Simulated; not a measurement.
# In2Ni3S2: elastic constants

This session takes In2Ni3S2 and sets out to find the equilibrium cell, tighten the relaxation for response calculations and compute the elastic constants.

Computed with an electronic-structure code (DFT PBE, scalar-relativistic, plane waves, PAW, unless a step's input says otherwise).

**The experiment to reproduce.**

“Quantum Linear Magnetoresistance and Fermi Liquid Behavior in Kagome Metal Ni3In2S2”, 2024, arxiv:2402.10096 reports, for a bulk crystal of In2Ni3S2 at 300 K: lattice constant a 5.37 Å; lattice constant c 13.53 Å.

How close the calculation comes is told below.

## 1. The structure to begin with

It takes space group R-3m (No. 166, trigonal). Conventional cell: a = 5.378 Å, b = 5.378 Å, c = 13.482 Å, α = 90.00°, β = 90.00°, γ = 120.00°. Around In (site symmetry -3m) lie 6 Ni at 2.69 Å and 2 S at 3.01 Å. Around In (site symmetry -3m) lie 6 Ni at 2.73 Å. Ni (site symmetry 2/m) is surrounded by 2 S at 2.15 Å. Around S (site symmetry 3m) lie 3 Ni at 2.15 Å and 1 In at 3.01 Å.

As a file:

```
CELL_PARAMETERS angstrom
2.68884 1.55240 4.49403
-2.68884 1.55240 4.49403
0.00000 -3.10481 4.49403
ATOMIC_POSITIONS crystal
In 0.50000 0.50000 0.50000
In 0.00000 0.00000 0.00000
Ni 0.50000 0.00000 0.00000
Ni 0.00000 0.50000 0.00000
Ni 0.00000 0.00000 0.50000
S 0.72308 0.72308 0.72308
S 0.27692 0.27692 0.27692
```

The structure comes from the Materials Project (structure only).

## 2. Quick check of gap, pressure and forces

input.yaml

```yaml
crystal:
  lattice:
    - [2.6888421947, 1.5524037649, 4.4940345138]
    - [-2.6888421947, 1.5524037649, 4.4940345138]
    - [0.0, -3.1048075299, 4.4940345138]
  atoms:
    - { symbol: In, position: [0.5, 0.5, 0.5] }
    - { symbol: In, position: [0.0, 0.0, 0.0] }
    - { symbol: Ni, position: [0.5, 0.0, 0.0] }
    - { symbol: Ni, position: [0.0, 0.5, 0.0] }
    - { symbol: Ni, position: [0.0, 0.0, 0.5] }
    - { symbol: S, position: [0.72308081, 0.72308081, 0.72308081] }
    - { symbol: S, position: [0.27691919, 0.27691919, 0.27691919] }
basis:
  ecutwfc: 420
kpoints:
  mp_grid: { grid: [6, 6, 6] }
hamiltonian:
  xc: pbe
scf:
  occupations: { method: gaussian, width: 0.1 }
output:
  forces: true
  stress: true
  eigenvalues: true
```

Started as:

```console
> dft run input.yaml --threads 2 --pin off --max-ram 5120MiB --backend cpu --events-out ev --progress --plain --runs-dir out
```

Output, cut to the lines that bear on the results:

```text
[...]
SCF converged after 8 iterations
Free energy (F): -30521.835202 eV
[...]
E sigma→0 (E₀):  -30521.824186 eV
Entropy (-TS):   -0.022032 eV (-3.147 meV/atom)
Fermi energy:    12.815079 eV
[...]
--- Forces (eV/Å), atoms counted from 1 ---
  atom   1  In    -0.00000000     0.00000000    -0.00000000
  atom   2  In    -0.00000000    -0.00000000     0.00000000
  atom   3  Ni     0.00000000     0.00000000    -0.00000000
  atom   4  Ni    -0.00000000     0.00000000     0.00000000
  atom   5  Ni    -0.00000000     0.00000000     0.00000000
  atom   6  S      0.00000000     0.00000000    -0.34125914
  atom   7  S      0.00000000    -0.00000000     0.34125914
[...]
--- Stress (GPa, compression-positive) ---
        3.306402       0.000000      -0.000000
        0.000000       3.306402      -0.000000
        0.000000      -0.000000       3.645487
  P = ⅓ Tr σ = 3.4194 GPa (34.194 kbar)
--- Band table (eV; the first three rows and the last of 32) ---
[...]
```

It took 6.4 s on 2 threads of Arm Neoverse V1, shared host; peak memory 0.5 GiB.

The probe gives pressure 3.4 GPa, largest force 0.34 eV/Å, gap on this mesh none (metal). The gap decides the next run's mesh: 9×9×9 points.

## 3. Relaxing cell and atoms

input.yaml, as its differences from that of step 2:

```diff
@@ -16,3 +16,3 @@
 kpoints:
-  mp_grid: { grid: [6, 6, 6] }
+  mp_grid: { grid: [9, 9, 9] }
 hamiltonian:
@@ -25 +25,6 @@
   eigenvalues: true
+relax:
+  adjacent_minimum: "off"
+  f_tol: 0.005
+  max_steps: 80
+  cell: { stress_tol: 0.05 }
```

Started as:

```console
> dft run input.yaml --threads 2 --pin off --max-ram 5120MiB --backend cpu --events-out ev --progress --plain --runs-dir out
```

Output:

```text
Warning: RAYON_NUM_THREADS=2 ignored (pool sized by the plan → 2); use --threads N
Engine: dft, aarch64-unknown-linux-gnu
Pseudopotentials: kind: paw
Pseudopotential: In, paw, valence charge 13, recommended cutoff 420 eV (normal), In.paw
Pseudopotential: Ni, paw, valence charge 18, recommended cutoff 420 eV (normal), Ni.paw
Pseudopotential: S, paw, valence charge 6, recommended cutoff 420 eV (normal), S.paw
Functional definition: PBE
  parameter kappa = 0.804
  parameter beta = 0.06672455060314922
  exchange = pbe_x(kappa = kappa, mu = beta*pi^2/3)
  correlation = pbe_c(beta = beta)
Crystal: 7 atoms, lattice volume = 112.553 Å³
Basis set: ecut = 420 eV, 2163 PW (Γ), exchange–correlation on 80×80×80 points (8 copies of the dense FFT grid, shifted against one another)
Bands: 56, of which v1, the nominal top of the filled ones, is band 46 counted from 1 (45 counted from 0)
Symmetry: 12 space group operations
Space group: R-3m (ITA 166), of the structure as read, at distance tolerance 4.8e-5 Å
k-points: 85 of 729
Non-local potential: In, projectors of the file, l = 0: 2, l = 1: 2, l = 2: 2, l = 3: 2
Non-local potential: Ni, projectors of the file, l = 0: 3, l = 1: 2, l = 2: 3, l = 3: 1
Non-local potential: S, projectors of the file, l = 0: 2, l = 1: 2, l = 2: 2
PAW form: soft (Blöchl's): semilocal exchange-correlation on the pseudo side does not see the compensation charge
PAW one-centre angular grid: In, 590 points (default); XC on 64 Gauss nodes
PAW one-centre angular grid: Ni, 590 points (default); XC on 64 Gauss nodes
PAW one-centre angular grid: S, 110 points (default); XC on 64 Gauss nodes
Initial density: superposition of atomic densities (neutral atoms: chi_scale 0, normalization atom), corrected by the library's trained network
Initial wavefunctions: pseudopotential atomic-orbital guess
Functional: x = pbe(κ = 0.804, μ = 0.2195149727645171), c = pbe(β = 0.06672455060314922)
SCF iter   1: F=—  HF=-30521.849333 eV  |F-HF|=—  |Δ(HF+E_count)|=         —  Δρ=6.78e-3  dr2=2.44e-2  ethr=1.77e-3  ⟨swp⟩=6.2  Hψ=17969  notcnv=0  defer=70
preconditioner: auto → Kerker (q_TF=auto, 2.638 Å⁻¹)  [metal: Δε(μ)=0.033 eV  Ē_g=10.917 eV  σ=0.100 eV  W_gap=0.18  n_scr=26 (ndim 8)  ℏωp=28.9 eV  f_vac=0.000  D(μ)=3.27/eV (n_scr^D=14)]
SCF iter   2: F=—  HF=-30521.842606 eV  |F-HF|=—  |Δ(HF+E_count)|=   6.73e-3  Δρ=2.65e-3  dr2=6.20e-3  ethr=2.65e-5  ⟨swp⟩=2.0  Hψ=6942  notcnv=0  defer=80
SCF iter   3: F=—  HF=-30521.841457 eV  |F-HF|=—  |Δ(HF+E_count)|=   1.15e-3  Δρ=5.24e-4  dr2=6.82e-4  ethr=6.74e-6  ⟨swp⟩=1.6  Hψ=5306  notcnv=0  defer=80
SCF iter   4: F=—  HF=-30521.841286 eV  |F-HF|=—  |Δ(HF+E_count)|=   1.71e-4  Δρ=1.58e-4  dr2=7.42e-5  ethr=7.42e-7  ⟨swp⟩=2.0  Hψ=6409  notcnv=0  defer=80
SCF iter   5: F=—  HF=-30521.841269 eV  |F-HF|=—  |Δ(HF+E_count)|=   1.66e-5  Δρ=1.00e-4  dr2=1.07e-5  ethr=8.07e-8  ⟨swp⟩=2.0  Hψ=6573  notcnv=0  defer=80
SCF iter   6: F=—  HF=-30521.841268 eV  |F-HF|=—  |Δ(HF+E_count)|=   1.35e-6  Δρ=4.95e-5  dr2=1.86e-6  ethr=1.16e-8  ⟨swp⟩=2.1  Hψ=7535  notcnv=0  defer=80
SCF iter   7: F=—  HF=-30521.841267 eV  |F-HF|=—  |Δ(HF+E_count)|=   1.32e-7  Δρ=1.16e-5  dr2=2.06e-7  ethr=2.02e-9  ⟨swp⟩=2.3  Hψ=6206  notcnv=0  defer=80
SCF iter   8: F=-30521.841267 eV  HF=-30521.841267 eV  |F-HF|=1.14e-8  |Δ(HF+E_count)|=   6.25e-9  Δρ=3.23e-6  dr2=2.44e-8  ethr=1.09e-10  ⟨swp⟩=9.3  Hψ=20793  notcnv=0
SCF 1 converged in 8 iterations: F = -30521.841267 eV  dr2 = 2.44e-8
relax step   1: F+E_penalty+E_count = -30521.84126747 eV  Δ(F+E_penalty+E_count) = +0.000e0 eV  max|allowed force component| = 3.278e-1 eV/Å  Δτ_max = 0.0000 Å  P = +3.426 GPa  Ω = 112.553 Å³  (8 SCF iters, dr2 threshold 1.00e-7 eV, accepted)
Crystal: 7 atoms, lattice volume = 117.077 Å³
Basis set: ecut = 420 eV, 2283 PW (Γ), exchange–correlation on 80×80×80 points (8 copies of the dense FFT grid, shifted against one another)
Initial density: handed on by an earlier stage of this run
Initial wavefunctions: those handed on with the density
iter 1 solved again at ethr=8.37e-5 eV; its pass at ethr=3.10e-3 eV (dr2=7.70e-2 eV) is discarded
SCF iter   1: F=—  HF=-30521.883472 eV  |F-HF|=—  |Δ(HF+E_count)|=         —  Δρ=6.23e-3  dr2=7.56e-2  ethr=8.37e-5  ⟨swp⟩=2.0  Hψ=22209  notcnv=0
preconditioner: auto → Kerker (q_TF=auto, 2.621 Å⁻¹)  [metal: Δε(μ)=0.008 eV  Ē_g=10.717 eV  σ=0.100 eV  W_gap=0.04  n_scr=26 (ndim 8)  ℏωp=28.3 eV  f_vac=0.000  D(μ)=3.60/eV (n_scr^D=26)]
SCF iter   2: F=—  HF=-30521.876735 eV  |F-HF|=—  |Δ(HF+E_count)|=   6.74e-3  Δρ=2.96e-3  dr2=2.63e-2  ethr=8.22e-5  ⟨swp⟩=1.0  Hψ=4760  notcnv=0
SCF iter   3: F=—  HF=-30521.872135 eV  |F-HF|=—  |Δ(HF+E_count)|=   4.60e-3  Δρ=1.27e-3  dr2=3.47e-3  ethr=2.86e-5  ⟨swp⟩=1.9  Hψ=4959  notcnv=0
SCF iter   4: F=—  HF=-30521.871671 eV  |F-HF|=—  |Δ(HF+E_count)|=   4.64e-4  Δρ=4.76e-4  dr2=2.82e-4  ethr=3.77e-6  ⟨swp⟩=2.1  Hψ=6993  notcnv=0
SCF iter   5: F=—  HF=-30521.871640 eV  |F-HF|=—  |Δ(HF+E_count)|=   3.09e-5  Δρ=1.22e-4  dr2=2.42e-5  ethr=3.06e-7  ⟨swp⟩=2.0  Hψ=8087  notcnv=0
SCF iter   6: F=—  HF=-30521.871641 eV  |F-HF|=—  |Δ(HF+E_count)|=   8.77e-7  Δρ=4.34e-5  dr2=2.27e-6  ethr=2.63e-8  ⟨swp⟩=2.2  Hψ=7966  notcnv=0
SCF iter   7: F=-30521.871641 eV  HF=-30521.871641 eV  |F-HF|=8.41e-8  |Δ(HF+E_count)|=   2.26e-7  Δρ=1.22e-5  dr2=2.02e-7  ethr=7.61e-10  ⟨swp⟩=6.2  Hψ=21195  notcnv=0
SCF 2 converged in 7 iterations: F = -30521.871641 eV  dr2 = 2.02e-7
relax step   2: F+E_penalty+E_count = -30521.87164094 eV  Δ(F+E_penalty+E_count) = -3.037e-2 eV  max|allowed force component| = 2.536e-1 eV/Å  Δτ_max = 0.0295 Å  P = +0.181 GPa  Ω = 117.077 Å³  energy of the carried Pulay correction = -1.465e-3 eV  (7 SCF iters, dr2 threshold 7.00e-7 eV, accepted)
Crystal: 7 atoms, lattice volume = 116.473 Å³
Basis set: ecut = 420 eV, 2271 PW (Γ), exchange–correlation on 80×80×80 points (8 copies of the dense FFT grid, shifted against one another)
iter 1 solved again at ethr=4.19e-6 eV; its pass at ethr=3.10e-3 eV (dr2=3.86e-3 eV) is discarded
SCF iter   1: F=—  HF=-30521.878016 eV  |F-HF|=—  |Δ(HF+E_count)|=         —  Δρ=2.01e-3  dr2=4.33e-3  ethr=4.19e-6  ⟨swp⟩=2.0  Hψ=20999  notcnv=0
preconditioner: auto → Kerker (q_TF=auto, 2.623 Å⁻¹)  [metal: Δε(μ)=0.016 eV  Ē_g=10.732 eV  σ=0.100 eV  W_gap=0.09  n_scr=26 (ndim 8)  ℏωp=28.4 eV  f_vac=0.000  D(μ)=3.41/eV (n_scr^D=20)]
SCF iter   2: F=—  HF=-30521.877620 eV  |F-HF|=—  |Δ(HF+E_count)|=   3.96e-4  Δρ=8.48e-4  dr2=1.05e-3  ethr=4.19e-6  ⟨swp⟩=1.0  Hψ=4760  notcnv=0
SCF iter   3: F=—  HF=-30521.877459 eV  |F-HF|=—  |Δ(HF+E_count)|=   1.60e-4  Δρ=3.59e-4  dr2=1.85e-4  ethr=1.14e-6  ⟨swp⟩=1.2  Hψ=4786  notcnv=0
SCF iter   4: F=—  HF=-30521.877444 eV  |F-HF|=—  |Δ(HF+E_count)|=   1.52e-5  Δρ=1.11e-4  dr2=1.92e-5  ethr=2.01e-7  ⟨swp⟩=2.0  Hψ=5691  notcnv=0
SCF iter   5: F=—  HF=-30521.877439 eV  |F-HF|=—  |Δ(HF+E_count)|=   4.78e-6  Δρ=4.30e-5  dr2=2.36e-6  ethr=2.08e-8  ⟨swp⟩=2.0  Hψ=8212  notcnv=0
SCF iter   6: F=-30521.877439 eV  HF=-30521.877439 eV  |F-HF|=1.59e-7  |Δ(HF+E_count)|=   2.70e-7  Δρ=1.41e-5  dr2=3.30e-7  ethr=7.61e-10  ⟨swp⟩=6.0  Hψ=21061  notcnv=0
SCF 3 converged in 6 iterations: F = -30521.877439 eV  dr2 = 3.30e-7
relax step   3: F+E_penalty+E_count = -30521.87743891 eV  Δ(F+E_penalty+E_count) = -5.798e-3 eV  max|allowed force component| = 7.661e-3 eV/Å  Δτ_max = 0.0208 Å  P = -0.023 GPa  Ω = 116.473 Å³  energy of the carried Pulay correction = -1.273e-3 eV  (6 SCF iters, dr2 threshold 7.00e-7 eV, accepted)
Crystal: 7 atoms, lattice volume = 116.406 Å³
iter 1 solved again at ethr=2.94e-8 eV; its pass at ethr=3.10e-3 eV (dr2=2.70e-5 eV) is discarded
SCF iter   1: F=—  HF=-30521.877471 eV  |F-HF|=—  |Δ(HF+E_count)|=         —  Δρ=1.46e-4  dr2=3.08e-5  ethr=2.94e-8  ⟨swp⟩=2.0  Hψ=19518  notcnv=0
preconditioner: auto → Kerker (q_TF=auto, 2.623 Å⁻¹)  [metal: Δε(μ)=0.017 eV  Ē_g=10.732 eV  σ=0.100 eV  W_gap=0.10  n_scr=26 (ndim 8)  ℏωp=28.4 eV  f_vac=0.000  D(μ)=3.44/eV (n_scr^D=26)]
SCF iter   2: F=—  HF=-30521.877486 eV  |F-HF|=—  |Δ(HF+E_count)|=   1.47e-5  Δρ=6.18e-5  dr2=8.96e-6  ethr=2.94e-8  ⟨swp⟩=1.0  Hψ=4760  notcnv=0
SCF iter   3: F=—  HF=-30521.877480 eV  |F-HF|=—  |Δ(HF+E_count)|=   5.56e-6  Δρ=3.00e-5  dr2=1.69e-6  ethr=9.74e-9  ⟨swp⟩=1.4  Hψ=4837  notcnv=0
SCF iter   4: F=—  HF=-30521.877478 eV  |F-HF|=—  |Δ(HF+E_count)|=   1.96e-6  Δρ=1.12e-5  dr2=1.65e-7  ethr=1.83e-9  ⟨swp⟩=2.1  Hψ=5459  notcnv=0
SCF iter   5: F=—  HF=-30521.877478 eV  |F-HF|=—  |Δ(HF+E_count)|=   2.83e-8  Δρ=3.54e-6  dr2=1.39e-8  ethr=1.80e-10  ⟨swp⟩=2.0  Hψ=6510  notcnv=0
SCF iter   6: F=-30521.877478 eV  HF=-30521.877478 eV  |F-HF|=2.76e-10  |Δ(HF+E_count)|=  5.75e-10  Δρ=9.37e-7  dr2=1.16e-9  ethr=3.99e-12  ⟨swp⟩=4.0  Hψ=16898  notcnv=0
SCF 4 converged in 6 iterations: F = -30521.877478 eV  dr2 = 1.16e-9
relax step   4: F+E_penalty+E_count = -30521.87747797 eV  Δ(F+E_penalty+E_count) = -3.906e-5 eV  max|allowed force component| = 9.997e-4 eV/Å  Δτ_max = 0.0011 Å  P = -0.001 GPa  Ω = 116.406 Å³  energy of the carried Pulay correction = -1.251e-3 eV  (6 SCF iters, dr2 threshold 3.67e-9 eV, accepted)
Initial wavefunctions: pseudopotential atomic-orbital guess (no wavefunctions were taken with the density)
iter 1 solved again at ethr=3.97e-7 eV; its pass at ethr=3.10e-3 eV (dr2=3.65e-4 eV) is discarded
SCF iter   1: F=—  HF=-30521.875938 eV  |F-HF|=—  |Δ(HF+E_count)|=         —  Δρ=6.14e-4  dr2=9.93e-6  ethr=3.97e-7  ⟨swp⟩=3.0  Hψ=28694  notcnv=0
SCF iter   2: F=—  HF=-30521.877938 eV  |F-HF|=—  |Δ(HF+E_count)|=   2.00e-3  Δρ=3.12e-4  dr2=2.58e-6  ethr=1.08e-8  ⟨swp⟩=2.0  Hψ=7649  notcnv=0
SCF iter   3: F=—  HF=-30521.878623 eV  |F-HF|=—  |Δ(HF+E_count)|=   6.84e-4  Δρ=1.00e-5  dr2=9.19e-9  ethr=2.81e-9  ⟨swp⟩=2.2  Hψ=5500  notcnv=0
SCF iter   4: F=—  HF=-30521.878623 eV  |F-HF|=—  |Δ(HF+E_count)|=   6.43e-7  Δρ=1.08e-6  dr2=1.67e-9  ethr=9.99e-12  ⟨swp⟩=2.1  Hψ=7604  notcnv=0
SCF iter   5: F=—  HF=-30521.878623 eV  |F-HF|=—  |Δ(HF+E_count)|=  3.60e-10  Δρ=5.47e-7  dr2=3.23e-10  ethr=1.81e-12  ⟨swp⟩=2.0  Hψ=7830  notcnv=0
SCF iter   6: F=-30521.878623 eV  HF=-30521.878623 eV  |F-HF|=2.18e-11  |Δ(HF+E_count)|=  1.02e-10  Δρ=2.89e-7  dr2=5.08e-11  ethr=1.00e-12  ⟨swp⟩=4.4  Hψ=17450  notcnv=0
SCF 5 converged in 6 iterations: F = -30521.878623 eV  dr2 = 5.08e-11
relax step   5: F+E_penalty+E_count = -30521.87862326 eV  Δ(F+E_penalty+E_count) = -1.145e-3 eV  max|allowed force component| = 1.255e-3 eV/Å  Δτ_max = 0.0000 Å  P = -0.009 GPa  Ω = 116.406 Å³  stress off target by 1.42e-2 GPa  SCF on the basis re-selected at this cell (its energy is not comparable with the rows above)  (6 SCF iters)
basis re-selected at this cell: Δ(F+E_penalty+E_count) = -1.145e-3 eV, ΔP = -0.008 GPa vs the last step (what re-selecting the basis moved, of the pressure what is left beyond the Pulay correction that the steps carried, after the strain that the cell walked since its last selection, with what the two solves' SCF thresholds leave and, on support functions, any second-order correction that the steps lacked; it is no measure of the basis error at this ecutwfc). This SCF's stress stands 1.42e-2 GPa from its target on what of the cell is left free (relax.cell.stress_tol is 5.00e-2 GPa) and its largest allowed force component is 1.26e-3 eV/Å (relax.f_tol is 5.00e-3 eV/Å): within both
SCF converged after 6 iterations
Free energy (F): -30521.878623 eV
Harris-Foulkes:  -30521.878623 eV  (|F-HF|=2.18e-11)
Internal energy: -30521.861415 eV  (E = F + TS)
E sigma→0 (E₀):  -30521.870019 eV
Entropy (-TS):   -0.017208 eV (-2.458 meV/atom)
Fermi energy:    12.218529 eV
--- Per-component energies (eV) ---
  E_band       = -1119.248727
  E_kinetic    = 1553.206518
  E_local      = -16997.697572  (includes V_loc(G=0)·N_el)
  E_nonlocal   = 2708.573217
  E_hartree    = 7265.047008
  E_xc         = -880.340346
  E_vxc        = -703.074452  (∫ρ·V_xc dr)
  E_paw        = -14409.167977  (= ΣΔE_a)
  E_vpaw       = -2210.351219  (= ΣTr[D̂ρ^β])
  E_aug_tail   = 0.001604  (compensation charges beyond the density's cutoff)
  E_ewald      = -9761.483868
  E_smearing   = -0.017208  (= −TS)
  E_closure    = -0.000000  (closes the sum)
  Σ components = -30521.878623   (vs F -30521.878623, Δ=0.00e0)
--- Forces (eV/Å), atoms counted from 1 ---
  atom   1  In    -0.00000000     0.00000000    -0.00000000
  atom   2  In     0.00000000     0.00000000     0.00000000
  atom   3  Ni     0.00000000    -0.00000000    -0.00000000
  atom   4  Ni    -0.00000000     0.00000000    -0.00000000
  atom   5  Ni     0.00000000     0.00000000    -0.00000000
  atom   6  S      0.00000000    -0.00000000     0.00125544
  atom   7  S     -0.00000000     0.00000000    -0.00125544
  max |Σ_I F_I| component: 6.94e-18 eV/Å
--- Stress (GPa, compression-positive) ---
       -0.005952       0.000000      -0.000000
        0.000000      -0.005952       0.000000
       -0.000000       0.000000      -0.014167
  P = ⅓ Tr σ = -0.0087 GPa (-0.087 kbar)
--- Band table (eV; the first three rows and the last of 85) ---
  k-point 0: bands = ["-91.0421", "-91.0370", "-91.0370", "-51.8189", "-51.7888", "-51.7888", "-51.3057", "-51.2929", "-51.2929", "-51.2689", "-51.2689", "-51.2647", "-2.4740", "-2.3913", "-2.3913", "-2.3784", "-2.3784", "-2.3120", "-2.2805", "-2.2484", "-2.2484", "-2.1954", "-2.1954", "-0.9425", "5.3653", "6.3795", "6.5633", "6.5633", "7.6382", "8.1611", "8.6065", "8.6065", "9.5817", "9.5817", "10.0068", "10.2348", "10.2348", "10.4261", "10.5126", "10.5126", "10.7555", "10.7555", "10.7778", "10.9903", "10.9903", "11.5614", "11.9813", "11.9813", "12.6905", "12.7151", "16.0079", "16.0079", "16.9835", "16.9835", "17.3509", "20.7201"]
  k-point 1: bands = ["-91.0420", "-91.0372", "-91.0370", "-51.8181", "-51.7895", "-51.7888", "-51.3050", "-51.2927", "-51.2921", "-51.2699", "-51.2692", "-51.2653", "-2.4490", "-2.3995", "-2.3891", "-2.3738", "-2.3737", "-2.2934", "-2.2817", "-2.2478", "-2.2463", "-2.1994", "-2.1994", "-0.9655", "5.3447", "6.3674", "6.5278", "6.5866", "7.5618", "8.0911", "8.4592", "8.6313", "9.5704", "9.5894", "9.9777", "10.1776", "10.2443", "10.2804", "10.4211", "10.4923", "10.6720", "10.7849", "10.7852", "11.0696", "11.1478", "11.6755", "12.1008", "12.1441", "12.8226", "13.1278", "15.9696", "16.0858", "16.6512", "17.1843", "17.4378", "20.4446"]
  k-point 2: bands = ["-91.0416", "-91.0376", "-91.0370", "-51.8157", "-51.7917", "-51.7887", "-51.3030", "-51.2921", "-51.2898", "-51.2727", "-51.2704", "-51.2663", "-2.4286", "-2.4041", "-2.3834", "-2.3607", "-2.3606", "-2.2943", "-2.2768", "-2.2462", "-2.2107", "-2.2103", "-2.1552", "-1.0438", "5.2969", "6.2380", "6.4681", "6.6622", "7.5289", "7.9111", "8.1140", "8.6497", "9.4968", "9.5983", "9.7480", "9.9875", "10.2370", "10.2856", "10.3602", "10.5835", "10.6689", "10.7843", "10.8792", "11.0593", "11.4111", "11.8440", "12.2726", "12.5461", "13.1245", "14.2328", "15.8681", "15.9292", "16.2621", "17.6643", "17.7644", "19.9071"]
  k-point 84: bands = ["-91.0420", "-91.0372", "-91.0370", "-51.8181", "-51.7895", "-51.7888", "-51.3051", "-51.2927", "-51.2921", "-51.2699", "-51.2692", "-51.2653", "-2.4595", "-2.3850", "-2.3661", "-2.3551", "-2.3213", "-2.3182", "-2.2603", "-2.2600", "-2.2406", "-2.2392", "-1.5850", "-1.5067", "4.7232", "5.7577", "6.6954", "6.9763", "7.7285", "7.8089", "7.8623", "8.7428", "9.0644", "9.5723", "9.5774", "9.6969", "9.9568", "10.0760", "10.5112", "10.5698", "10.7577", "10.9150", "10.9326", "11.4644", "11.9241", "12.0666", "12.5650", "12.9321", "14.5151", "15.3115", "16.0189", "16.0515", "16.5095", "17.8672", "18.2316", "18.9456"]
--- Relaxed structure (4 steps of the walk, 4 accepted, 1 SCFs on fresh bases) ---
  F+E_penalty+E_count = -30521.87862326 eV   max|allowed force component| = 1.255e-3 eV/Å   (the final SCF, on the basis selected at the relaxed cell)
  cell:  # Å, volume = 116.4058 Å³
    - [2.7183026474047356, 1.569412765201131, 4.547664931039433]
    - [-2.7183026474047356, 1.569412765201131, 4.547664931039433]
    - [-4.715846240109647e-34, -3.1388255304528587, 4.547664931021973]
  atoms:
    - { symbol: In, position: [0.5, 0.5, 0.5] }
    - { symbol: In, position: [-3.676245901324269e-20, -3.676245901324286e-20, -3.6762459012687047e-20] }
    - { symbol: Ni, position: [0.5, -2.7755575615628914e-17, 0.0] }
    - { symbol: Ni, position: [-2.7755575615628914e-17, 0.5, 0.0] }
    - { symbol: Ni, position: [0.0, 0.0, 0.5] }
    - { symbol: S, position: [0.7236440513722232, 0.7236440513722232, 0.7236440513722231] }
    - { symbol: S, position: [0.2763559486277768, 0.2763559486277768, 0.27635594862777685] }
```

Wall time 88 s (2 threads of Arm Neoverse V1, shared host); peak memory 0.72 GiB.

The steps of the relaxation:

| step | energy from step 1 (eV/cell) | largest force component (eV/Å) | pressure (GPa) | volume (Å³) |
| --- | --- | --- | --- | --- |
| 1 | 0.0000 | 0.3278 | 3.43 | 112.55 |
| 2 | -0.0304 | 0.2536 | 0.18 | 117.08 |
| 3 | -0.0362 | 0.0077 | -0.02 | 116.47 |
| 4 | -0.0362 | 0.0010 | 0.00 | 116.41 |
| 5 | -0.0374 | 0.0013 | -0.01 | 116.41 |

Step 1 is the start. Step 5 repeats the geometry before it on a plane-wave basis chosen anew for that cell, so its energy need not be comparable with the rows above.

Lengths and angles in the start's conventional setting:

|  | before | after | change |
| --- | --- | --- | --- |
| a (Å) | 5.378 | 5.437 | +1.1 % |
| b (Å) | 5.378 | 5.437 | +1.1 % |
| c (Å) | 13.482 | 13.643 | +1.2 % |
| volume (Å³/atom) | 16.08 | 16.63 | +3.4 % |
| shortest distance (Å) | 2.149 | 2.169 | +0.9 % |
| space group (0.01 Å) | R-3m | R-3m | same |

Forces and stress were held to the start's 12 operations: a distortion of lower symmetry was not tested.

[end of part 1 of 3]
